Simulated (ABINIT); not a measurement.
ZrO2:

```xyz
3
Lattice="0.0000 2.5451 2.5451 2.5451 0.0000 2.5451 2.5451 2.5451 0.0000" Properties=species:S:1:pos:R:3 pbc="T T T"
Zr    0.0000    0.0000    0.0000
O     3.8176    3.8176    3.8176
O     1.2725    1.2725    1.2725
```

Measurements of this composition are mostly on another form, of space group No. 14.

Program: ABINIT 10.8.3 (patched build). Alike in all runs: no spin polarisation; cell as given; cutoff (eV) 626; smearing fermi-dirac 0.05 eV.

Q: Order these runs on this cell by their pressure, lowest first.
A. level WC; potentials or basis JTH PAW PBE v2.0; k mesh 9 × 9 × 9; mesh quality not flagged
B. level SOGGA; potentials or basis JTH PAW PBE v2.0; k mesh 9 × 9 × 9; mesh quality not flagged
C. level RPBE; potentials or basis JTH PAW PBE v2.0; k mesh 9 × 9 × 9; mesh quality not flagged
D. level PBE; potentials or basis JTH PAW PBE v2.0; k mesh 5 × 5 × 5; mesh quality coarse
E. level LDA; potentials or basis JTH PAW LDA v2.0; k mesh 9 × 9 × 9; mesh quality not flagged

A: E (-10.1 GPa), B (-5.7 GPa), A (-3.9 GPa), D (3.0 GPa), C (7.7 GPa).

Caveats: some runs use coarse meshes; the PAW data sets were made with another functional, which shifts forces and pressure a little (some runs).

Wall times with 3 atoms in the input: PBE single point, 8.4 s; LDA band structure, 47 s; WC band structure, 50 s; RPBE band structure, 50 s; SOGGA band structure, 61 s. They ran on one thread of Arm Neoverse V2. Launch command: `abinit run.abi > log 2>&1`. The times give a sense of scale, and aren't a controlled comparison. The hosts were shared with other jobs.
